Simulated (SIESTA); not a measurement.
## TiSi under changes of volume

One of the cells (14.978 Å³/atom); the others are scaled copies at fixed shape and fractional positions:

```
Ti Si
1.0
     3.82411    0.00000    0.00000
     0.00000    1.81866    2.15365
     0.00000   -1.81866    2.15365
Ti Si
1 1
Direct
  0.00000 0.04484 0.04484
  0.50000 0.55666 0.55666
```

The cell comes from a database or a generator and needn't be the stable form of this composition.

```yaml
Program: SIESTA 5.4.2
Functional: PBE
Potentials_or_basis: PseudoDojo 0.4 standard (PBE files)
Basis: DZP (energy shift 0.002 Ry)
Grid_cutoff: 800 Ry
Energy_shift: 0.002 Ry
k_mesh: 7 × 10 × 10
Occupations: fermi-dirac, width 0.05 eV
Spin: no spin polarisation
```

```tsv
volume (Å³/atom)	energy over the lowest point (meV/atom)	pressure (GPa)	largest force (eV/Å)
13.803	24.75	10.0	0.070
14.097	9.79	6.4	0.063
14.391	?	?	?
14.978	0.00	-2.4	0.044
15.272	6.69	-4.8	0.035
15.566	17.52	-6.9	0.028
```

Task: What does the run at 14.391 Å³/atom give?

Result: Energy over the lowest point 1.14 meV/atom; pressure 3.2 GPa; largest force 0.055 eV/Å.

Worked out: A Birch-Murnaghan fit of order 3 (a polynomial in V^(-2/3)) to the other rows has its minimum at 14.71 Å³/atom with B0 = V·E''(V) = 138 GPa and B' = 4.0 at fixed shape and positions, which overstates the stiffness. It gives 1.06 meV/atom at 14.391 Å³/atom, against the run's 1.14, and -dE/dV = 3.2 GPa, against 3.2.

Energies are extrapolated to zero smearing.

Caveats: semicore shells carry a single zeta, which can move pressures by several GPa and volumes by a few percent; the basis of atomic orbitals isn't converged, which shifts pressures, moduli and gaps.

Time and hardware: 6 timed runs behind this (PBE single point; inputs of 2 atoms) took 4.6 to 5.2 min of wall time each (median 4.8 min), on one thread of Intel Xeon at 2.5 GHz (Skylake/Cascade Lake). Launch command of the longest: `siesta < TiSi.fdf > TiSi.out 2>&1`. The hosts were shared, so the times are rough.
